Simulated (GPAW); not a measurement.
**ZrNbCN: single point with PBEsol**

ZrNbCN:

```
Nb Zr N C
1.0
     1.61401    0.93185    5.30241
    -1.61401    0.93185    5.30241
     0.00000   -1.86370    5.30241
Nb Zr N C
1 1 1 1
Direct
  0.25322 0.25322 0.25322
  0.74765 0.74765 0.74765
  0.50240 0.50240 0.50240
  0.99672 0.99672 0.99672
```

The cell comes from a database or a generator and needn't be the stable form of this composition.

```yaml
Program: GPAW 26.7.0
Task: single point
Functional: PBEsol
Potentials_or_basis: PAW data sets generated in the run's folder for this functional
Cutoff: 800 eV
Basis: pw
k_mesh: 10 × 10 × 10
Occupations: fermi-dirac, width 0.05 eV
Spin: no spin polarisation
```

* Pressure: -12.4 GPa
* Largest force: 0.127 eV/Å
* Band gap on the k mesh: none (metal or under the smearing width)

Forces in eV/Å, atoms in the order of the input:
```
Nb   0.000  0.000 -0.127
Zr   0.000  0.000  0.114
N    0.000  0.000  0.015
C    0.000  0.000 -0.002
```

Stress tensor (GPa, compression positive):
```
-12.47   0.00   0.00
  0.00 -12.47   0.00
  0.00   0.00 -12.14
```

Levels at points of the mesh, in eV from the Fermi level:
```tsv
k point	band 14	band 15	band 16	band 17	band 18	band 19	band 20	band 21
(0.00, 0.00, 0.00)	-1.50	-1.36	-1.36	-0.75	-0.75	-0.68	1.08	1.08
(0.50, 0.00, 0.00)	-4.41	-3.96	-3.33	-0.97	0.33	2.19	2.66	4.25
(0.50, 0.50, 0.00)	-3.80	-3.54	-2.09	-2.01	2.04	2.39	2.81	3.17
(0.50, 0.50, 0.50)	-4.40	-3.33	-3.33	0.05	0.05	0.50	1.18	1.56
```

Wall time 8.4 min on 1 thread of Arm Neoverse V2, with other jobs on the host, peak memory 0.5 GiB.

Caveat: the program warned that so skewed a cell can give wrong results.
